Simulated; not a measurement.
# Ge2Mo: the effect of functional

Crystal: Ge2Mo.

```
CELL_PARAMETERS angstrom
-1.62621 1.62621 4.00963
1.62621 -1.62621 4.00963
1.62621 1.62621 -4.00963
ATOMIC_POSITIONS crystal
Mo 0.00000 0.00000 0.00000
Ge 0.33833 0.33833 0.00000
Ge 0.66167 0.66167 0.00000
```

The cell comes from a database or a generator and needn't be the stable form of this composition.

The cell isn't the ideal one: volume scaled by 0.94.

Alike in all runs:

| Property | Result |
| --- | --- |
| Program | unnamed code |
| Task | single point |
| Potentials or basis | all-electron LAPW, scalar-relativistic |
| Cutoff | 252 eV (chosen from the basis error) |
| Basis error allowed | 0.002 eV/atom |
| k mesh | 11 × 11 × 11 |
| Occupations | fermi-dirac, width 0.05 eV |
| Spin | no spin polarisation |

```csv
functional,pressure (GPa),largest force (eV/Å)
LDA,6.0,0.18
PBEsol,10.1,0.26
r2SCAN,?,?
```

Q: What does the run with functional r2SCAN give?

A: Pressure 12.8 GPa; largest force 0.21 eV/Å.

Wall times with 3 atoms in the input: PBEsol single point, 30 s on 2 threads of Arm Neoverse V2; LDA single point, 34 s on 2 threads of Arm Neoverse V1; r2SCAN single point, 37 s on 2 threads of Arm Neoverse V1. This isn't a like-for-like benchmark. The hosts were shared with other jobs. The program was a development build.
